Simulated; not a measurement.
FePt3: sound and stiffness along [100], [110] and [111]

Computed with DFT PBE, scalar-relativistic, plane waves, PAW. Cutoff 420 eV, 12×12×12 k-points (Γ-centred), Gaussian smearing of 0.20 eV. Collinear spin, site moments 3.3, 0.4, 0.4, 0.4 μB.

The cell, relaxed at this level:
```
Fe Pt
1.0
     3.91171    0.00000    0.00000
     0.00000    3.91171    0.00000
     0.00000    0.00000    3.91171
Fe Pt
1 3
Direct
  0.00000 0.00000 0.00000
  0.00000 0.50000 0.50000
  0.50000 0.00000 0.50000
  0.50000 0.50000 0.00000
```

In a metal, frequencies and elastic constants depend on the k mesh and the smearing, soft modes and shear constants most. Spin–orbit coupling is left out, which matters for heavy elements.

With ions relaxed, on the cubic axes: C11 = 306.8, C12 = 183.5, C44 = 104.6 GPa. The density is 17.786 g/cm³.

**Question.** Is the crystal stable against strain, and how anisotropic is it?

**Answer.** Born's conditions hold: C11 + 2C12 = 673.8, C11 − C12 = 123.3 and C44 = 104.6 GPa are all positive. B = (C11 + 2C12)/3 = 224.6 GPa. The two shear moduli are C44 and C′ = (C11 − C12)/2 = 61.6 GPa, so Zener's ratio is A = C44/C′ = 1.70: the tetragonal shear C′ is the soft one, as in many fcc and bcc metals and zincblende crystals. The Cauchy pressure C12 − C44 is 78.9 GPa; it would vanish for pair forces between atoms on inversion centres at zero pressure, and a positive value is usual with metallic or many-body binding, and where atoms off inversion centres relax under shear, which lowers C44.

**Question.** Give the sound speeds along the three symmetry directions.

**Answer.** The Christoffel equation gives ρv² for each branch:
```
direction branch                    ρv²    GPa v (m/s)
    [100]              L                    C11  306.8     4153
    [100]         T (×2) C44  104.6     2425
    [110]              L   (C11 + C12 + 2C44)/2  349.7     4434
    [110]   T, u ∥ [001]                    C44  104.6     2425
    [110]  T, u ∥ [1-10]          (C11 − C12)/2   61.6     1862
    [111]              L  (C11 + 2C12 + 4C44)/3  364.0     4524
    [111]         T (×2) (C11 − C12 + C44)/3   75.9     2066
```

**Question.** How does Young's modulus depend on direction?

**Answer.** Inverting gives S11 = 5.902, S12 = -2.209, S44 = 9.563 TPa⁻¹. Along a unit vector (l, m, n), 1/E = S11 − 2(S11 − S12 − S44/2)(l²m² + m²n² + n²l²), where the last bracket is 0, 1/4 and 1/3 for [100], [110] and [111]: E = 169, 236 and 272 GPa. With A > 1 the body diagonal is stiffest. For a film on (001), the biaxial modulus is C11 + C12 − 2C12²/C11 = 271 GPa and the normal strain is −2C12/C11 = -1.20 times the in-plane one.

Cost: 2 runs of about 38 core-minutes in all, on Arm Neoverse N1 (shared hosts).

The crystal resists every homogeneous strain, but least of all the tetragonal shear, which makes the [110] transverse wave polarised along [1-10] the slowest at 1862 m/s. Much of this anisotropy is geometric: in an fcc-type framework, nearest-neighbour central forces alone make C44 larger than C′. Those forces don't explain the Cauchy pressure of 78.9 GPa. Every atom in this ordered structure sits on an inversion centre, so internal relaxation under shear is ruled out, and the positive value points to many-body metallic binding, probably involving the partly filled, hybridised Fe and Pt d states.

The parallel moments describe a ferromagnet, with a large local moment on Fe and a small one induced on Pt. Well-ordered FePt3 is, however, antiferromagnetic at low temperature, an arrangement that a cell with a single Fe atom cannot hold. The constants therefore belong to the ferromagnetic state, and magnetoelastic coupling could shift them in the true ground state. Positive elastic constants also leave open whether phonons at shorter wavelengths are stable.
